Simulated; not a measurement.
ZnS with an S vacancy — gradients around a point defect

Defect: an S vacancy, cell charge +2, 31 atoms; a supercell of ZnS (space group P6_3mc) built from a structure deposited in the COD, with the ions relaxed around the defect (PBE).

Space group P3m1 (No. 156); a = 7.6454, c = 12.5200 Å, γ = 120.00°.

| site | Wyckoff | site symmetry | x | y | z |
| --- | --- | --- | --- | --- | --- |
| Zn1 | 1a | 3m. | 0.0000 | 0.0000 | 0.9536 |
| Zn2 | 3d | .m. | 0.0059 | 0.5030 | 0.9947 |
| Zn5 | 1a | 3m. | 0.0000 | 0.0000 | 0.5017 |
| Zn6 | 3d | .m. | 0.9972 | 0.4986 | 0.5051 |
| Zn9 | 3d | .m. | 0.1973 | 0.3946 | 0.2635 |
| Zn11 | 1c | 3m. | 0.6667 | 0.3333 | 0.2599 |
| Zn13 | 3d | .m. | 0.3357 | 0.1679 | 0.7470 |
| Zn14 | 1b | 3m. | 0.3333 | 0.6667 | 0.7477 |
| S17 | 3d | .m. | 0.9934 | 0.4967 | 0.1843 |
| S20 | 1a | 3m. | 0.0000 | 0.0000 | 0.6879 |
| S21 | 3d | .m. | 0.0009 | 0.5005 | 0.6889 |
| S24 | 3d | .m. | 0.1667 | 0.3334 | 0.4402 |
| S26 | 1c | 3m. | 0.6667 | 0.3333 | 0.4417 |
| S28 | 3d | .m. | 0.3388 | 0.1694 | 0.9376 |
| S29 | 1b | 3m. | 0.3333 | 0.6667 | 0.9357 |

One atom of each set is listed.

The vacancy sits at fractional position (0.0000, 0.0000, 0.1875).

Level of theory: DFT, PBE, plane waves and PAW, scalar-relativistic, 420 eV cutoff, Γ-centred 3×3×2 k-points, Fermi–Dirac smearing 0.01 eV, cell charge +2.

C_Q = eQV_zz/h, which is 24.18 MHz for Q = 1 b and V_zz = 10²¹ V/m²; η = (V_xx − V_yy)/V_zz.

Moments used: Q(67Zn) = 122.0 mb; Q(33S) = -69.40 mb.

The last gradient column comes from a run on the pure host: its own cell of 8 atoms at the same lattice, PBE, 10×10×3 k-points, ions relaxed with PBE. Small differences can come from the two k-meshes.

Question: List the sites by distance from the defect with their parameters.

Answer: The run is not spin-polarised.

```
site  atoms alike  distance (Å)  V_zz (10²¹ V/m²)     η  C_Q (MHz)  V_zz (η) in the pure host
 Zn9            3          2.78             15.87  0.13       46.8              -0.007 (0.00)
 Zn1            1          2.93             15.29  0.00       45.1                0.15 (0.00)
 S17            3          3.82             -3.20  0.72       5.37                0.11 (0.00)
 S28            3          3.85              2.21  0.34      -3.70                0.18 (0.00)
 S24            3          3.86              3.27  0.37      -5.50                0.18 (0.00)
 Zn5            1          3.93             -0.89  0.00      -2.63                0.15 (0.00)
Zn11            1          4.51             -3.24  0.00      -9.57              -0.007 (0.00)
 Zn2            3          4.52              2.45  0.62       7.21                0.15 (0.00)
 S29            1          5.42             -0.78  0.00       1.31                0.18 (0.00)
 S26            1          5.44              1.35  0.00      -2.27                0.18 (0.00)
 Zn6            3          5.52             -1.63  0.64      -4.81                0.15 (0.00)
Zn13            3          5.95              1.72  0.60       5.07              -0.007 (0.00)
Zn14            1          7.06              1.18  0.00       3.47              -0.007 (0.00)
 S21            3          7.32              0.54  0.32     -0.907                0.11 (0.00)
```

The nearest sites are listed, then the nearest (where missing) and the farthest of each element: 14 of 15 sites, with |V_zz| up to 1.58 on the others.

Against the pure host, among the host's own atoms, the gradient tensor moves most on Zn9 at 2.78 Å, by 15.86 along its most changed direction (V_zz from -0.007 to 15.87); on S21, the farthest listed (7.32 Å), it moves by 0.43. On S28 the largest value lies along another axis than in the host, so the two V_zz can't be compared directly. On Zn5, S29 and Zn6 the defect's part outweighs the host's, and V_zz turns sign along the same axis.

The defect repeats with the cell of 31 atoms, so it feels its images. S17, Zn11, Zn2, S29, S26, Zn6 and Zn14 and others lie about as near to a second image as to the first, so V_zz and η there (zeros too) aren't those beside a lone defect. A uniform background compensates the cell's charge.

Of two timed runs behind this (inputs of 8 to 31 atoms), the shorter needed 65 s of wall time and the longer 8.7 min, on one thread of Arm Neoverse N1 or Arm Neoverse V2. Launch command: `dft run input.yaml --threads 1 --pin off --max-ram 3072MiB --backend cpu --events-out ev --progress --plain --runs-dir out`. The machines were shared with other jobs. The program was a development build.
